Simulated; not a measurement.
Space group R-3m:H (No. 166). a = 3.538 Å, b = 3.538 Å, c = 21.337 Å, α = 90.00°, β = 90.00°, γ = 120.00°
```json
{"atom": "Cr", "site": "3b", "symmetry": "-3m", "x": "0.3333", "y": "0.6667", "z": "0.1667"}
{"atom": "S", "site": "6c", "symmetry": "3m", "x": "0.0000", "y": "0.0000", "z": "0.1077"}
{"atom": "Au", "site": "3a", "symmetry": "-3m", "x": "0.0000", "y": "0.0000", "z": "0.0000"}
```

Equation of state of this CrAuS₂ structure (not necessarily the ground state), with shape and atoms relaxed at each volume where symmetry leaves them free. Method: DFT r2SCAN, scalar-relativistic, plane waves, PAW.

Cutoff 500 eV; k points 9×9×9 on the computed 4-atom cell (Γ-centred); Gaussian smearing, width 0.02 eV; collinear spin.

```json
{"V (Å³/atom)": "18.122", "E − E(largest V) (meV/atom)": "3.42", "P (GPa)": "5.39", "gap on mesh (eV)": "0.74"}
{"V (Å³/atom)": "18.700", "E − E(largest V) (meV/atom)": "-10.67", "P (GPa)": "2.50", "gap on mesh (eV)": "0.97"}
{"V (Å³/atom)": "19.279", "E − E(largest V) (meV/atom)": "-15.06", "P (GPa)": "0.00", "gap on mesh (eV)": "1.15"}
{"V (Å³/atom)": "19.857", "E − E(largest V) (meV/atom)": "-11.11", "P (GPa)": "-2.14", "gap on mesh (eV)": "1.12"}
{"V (Å³/atom)": "20.435", "E − E(largest V) (meV/atom)": "0.00", "P (GPa)": "-3.97", "gap on mesh (eV)": "1.09"}
```

Task: Fit a third-order Birch–Murnaghan equation to E(V).

Result: V0 = 19.28 Å³/atom, B0 = 77 GPa, B0' = 4.1.

The state reached may not be the lowest one. Spin-orbit coupling is left out, which matters for the bands of heavy elements. The cell holds one magnetic atom, so it can only be ferromagnetic; an antiferromagnetic order may lie lower.

Wall times with 4 atoms in the input, where recorded: r2SCAN fixed-volume relaxation (4 runs), 1.9 to 3.8 min each on one thread (processor not recorded); r2SCAN cell relaxation, 19 min on one thread of Arm Neoverse V2. Launch command: `dft run input.yaml --threads 1 --pin off --max-ram 2560MiB --backend cpu --events-out ev --progress --plain --runs-dir out`. Each time covers all that its run computed. Some hosts were shared, and the program was a development build.
